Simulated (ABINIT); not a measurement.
Runs of ABINIT 10.8.3 (patched build) on SiC (Moissanite 3C). Symmetry: F-43m, No. 216, cubic system. The conventional cell has a = 4.358 Å, b = 4.358 Å, c = 4.358 Å, α = 90.00°, β = 90.00°, γ = 90.00°. Si (site symmetry -43m) has 4 C at 1.89 Å as nearest neighbours. Around C (site symmetry -43m) lie 4 Si at 1.89 Å. 

```csv
task,level,potentials or basis,cutoff (eV),fine-grid cutoff,V0 of scaled cells (Å³/atom),B0 (GPa)
equation of state,PW91,PseudoDojo NC SR PBE v0.4.1 standard,1116,-,10.52,211
equation of state,PBE,PseudoDojo NC SR PBE v0.4 stringent,1116,-,(a),212
equation of state,PBE+D3,JTH PAW PBE v2.0,544,1088.46 eV,10.39,(b)
equation of state,LDA,JTH PAW LDA v2.0,544,1088.46 eV,10.13,(c)
```

Alike in all rows: no spin polarisation; cell as given; k mesh 10 × 10 × 10; smearing fermi-dirac 0.05 eV.

Q: Fill in the values left out.

A: (a) 10.50; (b) 218; (c) 229.

Caveats: pressures at fixed basis lie under the slope of the energies; the potentials were made for another functional, which shifts forces and pressure (some runs).

Not every run made on this cell is shown here.

Wall times with 2 atoms in the input: LDA equation of state, 36 s; PBE+D3 equation of state, 40 s; PBE equation of state, 59 s; PW91 equation of state, 89 s. They ran on one thread of various AMD EPYC and Arm Neoverse processors. Launch command: `abinit run.abi > log 2>&1`. Each time covers all that its run computed. The hosts were shared, so the times are rough.
